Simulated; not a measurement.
## Random displacements in GaN

All numbers below come from an electronic-structure code, DFT PBEsol, scalar-relativistic, plane waves, PAW. Settings: plane waves to 420 eV, k-mesh 12×12×6 (Γ-centred), Gaussian smearing 0.05 eV. No spin polarisation. Energies are free energies at this smearing, counted from the undisturbed cell; pressure is positive in compression.

Reference structure (relaxed at this level):

```
Ga N
1.0
     3.18258    0.00000    0.00000
    -1.59129    2.75619    0.00000
     0.00000    0.00000    5.18543
Ga N
2 2
Direct
  0.33333 0.66667 0.99919
  0.66667 0.33333 0.49919
  0.33333 0.66667 0.37581
  0.66667 0.33333 0.87581
```

The atoms are displaced (Å, in the unstrained cell):

| atom | ux | uy | uz |
| --- | --- | --- | --- |
| Ga1 | 0.015 | -0.013 | -0.182 |
| Ga2 | 0.151 | -0.200 | 0.001 |
| N3 | -0.121 | 0.241 | 0.125 |
| N4 | -0.045 | -0.028 | 0.056 |

The cell is not strained.

Task: What are the energy change, the stress and the forces?

Result: ΔE = 745.9 meV/atom; stress (xx, yy, zz, yz, xz, xy; compression positive) (2.76, 66.48, 4.81, 22.48, 5.11, 9.02) GPa; gap on the mesh 1.33 eV.
| atom | Fx (eV/Å) | Fy | Fz |
| --- | --- | --- | --- |
| Ga1 | -1.10 | 0.00 | 2.49 |
| Ga2 | 2.09 | 14.45 | 3.94 |
| N3 | -2.21 | -14.72 | -5.67 |
| N4 | 1.22 | 0.27 | -0.77 |

Cost: 1 run of about 0.99 core-minutes, on Intel Xeon Processor @ 2.70GHz (shared hosts).